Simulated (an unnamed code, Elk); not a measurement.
WS₂ at several volumes, all electrons

```yaml
crystal:
  lattice:
    - [1.57900, 0.91164, 6.16333]
    - [-1.57900, 0.91164, 6.16333]
    - [0.00000, -1.82327, 6.16333]
  atoms:
    - { symbol: W, position: [0.00000, 0.00000, 0.00000] }
    - { symbol: S, position: [0.75030, 0.75030, 0.75030] }
    - { symbol: S, position: [0.58100, 0.58100, 0.58100] }
```

Atoms are numbered in the order listed.

The conventional cell has a = 3.158 Å, b = 3.158 Å, c = 18.490 Å, α = 90.00°, β = 90.00°, γ = 120.00°. W (atom 1) has 6 S at 2.39 to 2.42 Å as nearest neighbours. S (atom 2) has 3 W at 2.39 Å as nearest neighbours. S (atom 3) is surrounded by 3 W at 2.42 Å.

The cell is COD entry 9012192, as deposited and not checked against the literature; nothing was relaxed.

No spin–orbit coupling, which matters for the heavy atoms here.

Method: Elk 11.2.3 with local patches, DFT, PBE, all-electron APW+lo, Dirac cores, scalar-relativistic bands.

The runs use a Γ-centred 11×11×11 k mesh, Fermi–Dirac smearing of 0.0272 eV, R·Kmax = 8 on the mean sphere radius, lmax = 10, no spin polarisation; local orbitals for empty d or f shells were added to the species files; the unnamed code's LAPW agrees with Elk's plain run of this crystal within 0.15 eV in the gap (where the two part, Elk's levels and gaps are left out).

Sphere radii are held at W 2.32, S 1.82 bohr in all runs.

| run | gap on the k mesh (eV) | sphere charge W1 (e) | sphere charge S2 (e) | sphere charge S3 (e) |
| --- | --- | --- | --- | --- |
| V/V(cell) = 0.94 | 0.96 | 71.509 | 13.364 | 13.346 |
| V/V(cell) = 0.96 | 0.98 | 71.462 | 13.350 | 13.332 |
| V/V(cell) = 0.98 | 1.00 | 71.419 | 13.336 | 13.319 |
| V/V(cell) = 0.99 | 1.01 | 71.398 | 13.330 | 13.313 |
| V/V(cell) = 1 | 1.02 | 71.378 | 13.324 | 13.307 |
| V/V(cell) = 1.01 | 1.03 | 71.359 | 13.317 | 13.301 |
| V/V(cell) = 1.02 | 1.04 | 71.340 | 13.312 | 13.296 |
| V/V(cell) = 1.04 | 1.06 | 71.305 | 13.300 | 13.285 |
| V/V(cell) = 1.06 | 1.07 | 71.271 | 13.289 | 13.275 |

Wall times with 3 atoms in the input: unnamed code, 5.3 min, on one thread. The times give a sense of scale. Some hosts were shared, and the unnamed code was a development build.
